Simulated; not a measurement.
# LiBr: what changed settings do

The reference input for the program (plane-wave DFT with PAW):

```yaml
crystal:
  lattice:
    - [0.0, 2.7226905798, 2.7226905798]
    - [2.7226905798, 0.0, 2.7226905798]
    - [2.7226905798, 2.7226905798, 0.0]
  atoms:
    - { symbol: Li, position: [0.0, 0.0, 0.0] }
    - { symbol: Br, position: [0.5, 0.5, 0.5] }
basis:
  ecutwfc: 420
kpoints:
  mp_grid: { grid: [4, 4, 4] }
hamiltonian:
  xc: pbe
scf:
  occupations: { method: gaussian, width: 0.1 }
output:
  forces: true
  stress: true
  eigenvalues: true
```

Command:

```bash
dft run input.yaml --threads 1 --pin off --max-ram 1331MiB --backend cpu --events-out ev --progress --plain --runs-dir out
```

The run converges in 6 SCF iterations on 8 irreducible k-points: pressure 1.17 GPa, gap on the sampled k-points 5.07 eV.

These settings were drawn at random to show what each does; none of the numbers is a converged property of the crystal. Each trial's input is given as a difference from the reference's; energies are extrapolated to zero smearing where there is one, and pressure is positive in compression.

Question: Trial 1 (one atom moved):

```diff
 crystal:
   atoms:
-    - { symbol: Li, position: [0.0, 0.0, 0.0] }
+    - { symbol: Li, position: [0.0367283748, -0.0367283748, 0.0367283748] }
 basis:
+  xc_grid: 3
```

What does the program give?

Answer: The run converges in 6 SCF iterations on 13 irreducible k-points: energy 7.30 meV per atom above the reference, pressure 1.53 GPa, largest force 0.169 eV/Å, gap on the sampled k-points 5.06 eV.

Question: Trial 2:

```diff
 crystal:
   atoms:
-    - { symbol: Br, position: [0.5, 0.5, 0.5] }
+    - { symbol: Br, position: [0.5, 0.5, 0.5], spin: 4.0 }
 kpoints:
-  mp_grid: { grid: [4, 4, 4] }
+  mp_grid: { kspacing: 0.49 }
 hamiltonian:
+  pseudopotentials: { kind: nc, frozen_core: stored }
 scf:
+  lower_state_search: "off"
+  max_iter: 100
 output:
+  populations: true
+magnetization:
+  spin_polarized: true
```

What happens?

Answer: The program refuses the input:

```text
Error: inconsistent input (hamiltonian.pseudopotentials.frozen_core, hamiltonian.pseudopotentials.kind): the key says how the frozen core of a PAW file is taken — remove the key, or set kind: paw or paw_fr
```

Next try, with these keys changed back:

```diff
 hamiltonian:
-  pseudopotentials: { kind: nc, frozen_core: stored }
```

The run converges in 13 SCF iterations on 10 irreducible k-points: energy 4.90 meV per atom below the reference, pressure 1.03 GPa, gap on the sampled k-points 5.07 eV, cell moment 0.00 μB. It warns that the starting moments were lost.

Question: Trial 3:

```diff
 basis:
-  ecutwfc: 420
+  ecutrho_ratio: 4
 kpoints:
-  mp_grid: { grid: [4, 4, 4] }
+  mp_grid: { grid: [2, 2, 2], shift: [0, 0, 0.5] }
 hamiltonian:
-  xc: pbe
+  xc: PBE96
+  pseudopotentials: { kind: nc }
 scf:
+  eigensolver: { kind: davidson }
+  max_iter: 88
 output:
+  populations: true
+relax:
+  adjacent_minimum: "off"
+  f_tol: 0.02
+md:
+  timestep: 3.0
+  n_steps: 4
+  ensemble: nve
+  temperature: 300
+  initial_velocities: maxwell_boltzmann
+  seed: 12
```

How does this run end?

Answer: The program refuses the input:

```text
Error: YAML parse error: error: line 14 column 7: hamiltonian.xc: unknown variant `PBE96`, expected one of `lda`, `lda-pw`, `pw92`, `pbe`, `pbesol`, `rpbe`, `revpbe`, `blyp`, `pbe0`, `revpbe0`, `b3lyp`, `b3lyp5`, `hse06`, `wpbeh`, `hiss`, `lc_wpbe`, `cam_b3lyp`, `hf`, `r2scan` …
```

Next try, with these keys changed back:

```diff
 hamiltonian:
-  xc: PBE96
+  xc: pbe
```

The program refuses the input:

```text
Error: YAML parse error: relax, md: an input makes one kind of run: give each of these sections an input of its own (the manual's quickstart, § A run on a saved structure, says how one follows another)
```

Next try, with these keys changed back:

```diff
-relax:
-  adjacent_minimum: "off"
-  f_tol: 0.02
-md:
-  timestep: 3.0
-  n_steps: 4
-  ensemble: nve
-  temperature: 300
-  initial_velocities: maxwell_boltzmann
-  seed: 12
```

The run converges in 6 SCF iterations on 2 irreducible k-points: at 1034 eV, the cutoff that these potentials take when none is typed, pressure 1.01 GPa, gap on the sampled k-points 6.25 eV. It warns that the mesh lowers the symmetry.

Question: Trial 4:

```diff
 basis:
-  ecutwfc: 420
+  ecutwfc: "22 Ha"
 scf:
+  mixing: { algorithm: broyden, beta: 0.066, preconditioner: local_kerker }
+  initial_density: { chi_scale: 0, normalization: atom }
+  max_iter: 59
```

How does this run end?

Answer: The run converges in 10 SCF iterations on 8 irreducible k-points: energy 0.41 meV per atom below the reference, pressure 1.17 GPa, gap on the sampled k-points 5.07 eV.

Question: Trial 5:

```diff
 basis:
-  ecutwfc: 420
+  precision: f64
 kpoints:
-  mp_grid: { grid: [4, 4, 4] }
+  mp_grid: { grid: [3, 4, 1], shift: [0.5, 0.5, 0.5] }
 hamiltonian:
+  dispersion: d3bj
+  pseudopotentials: { kind: nc }
 output:
-  forces: true
+  forces: false
```

What happens?

Answer: The run converges in 6 SCF iterations on 6 irreducible k-points: at 1034 eV, the cutoff that these potentials take when none is typed, pressure -7.62 GPa, gap on the sampled k-points 6.72 eV. It warns that the mesh lowers the symmetry.

Question: Trial 6:

```diff
 kpoints:
-  mp_grid: { grid: [4, 4, 4] }
+  mp_grid: { kspacing: 0.63 }
 scf:
-  occupations: { method: gaussian, width: 0.1 }
+  occupations: { method: fermi_dirac, width: "100 K" }
+  eigensolver: { real_solve: false }
+  max_iter: 72
```

What happens?

Answer: The run converges in 6 SCF iterations on 8 irreducible k-points: the reference's energy to 0.01 meV per atom, pressure 1.17 GPa, gap on the sampled k-points 5.07 eV.